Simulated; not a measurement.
## Equation of state of BaZn

```yaml
crystal:
  lattice:
    - [4.07851, 0.00000, 0.00000]
    - [0.00000, 4.07851, 0.00000]
    - [0.00000, 0.00000, 4.07851]
  atoms:
    - { symbol: Ba, position: [0.00000, 0.00000, 0.00000] }
    - { symbol: Zn, position: [0.50000, 0.50000, 0.50000] }
```

Structure from Materials Project entry mp-902 (possibly hypothetical), not relaxed further.

No spin–orbit coupling, which matters for the heavy atoms here.

Levels of theory: DFT, r2SCAN, all-electron LAPW, scalar-relativistic; DFT, r2SCAN, PAW with the program's default frozen-core files, scalar-relativistic.

For LAPW: a Γ-centred 10×10×10 k mesh, Fermi–Dirac smearing of 0.03 eV, basis error target 0.25 meV/atom, no spin polarisation. PAW takes a cutoff of 500 eV at this cell (files made with PBE, cores remade for this functional). The runs share mesh, smearing and spin set-up. Plane-wave (PAW) pressures include the program's estimate of the Pulay term.

The cell above is scaled evenly, with fractional coordinates and shape held.

```
V/V(cell)  V (Å³/atom)  P, LAPW (GPa)  P, PAW (GPa)  free energy over the lowest listed, PAW (meV/atom)
   0.9600       32.565           1.02          1.02                                                 4.3
   0.9800       33.243           0.50          0.49                                                 1.1
   1.0000       33.922           0.02          0.02                                                 0.0
   1.0200       34.600          -0.40         -0.41                                                 0.8
   1.0400       35.278          -0.79         -0.79                                                 3.4
```

(1) What do Birch–Murnaghan fits to the pressures give?

Answers

(1) LAPW: V0 = 33.96 Å³/atom, B0 = 22 GPa, B0′ = 4.1; PAW: V0 = 33.95 Å³/atom, B0 = 22 GPa, B0′ = 4.1.

Run times: 10 timed runs behind this (inputs of 2 atoms) took 7.9 to 21 s of wall time each (median 18 s), on one thread (processor not recorded). The program was a development build.
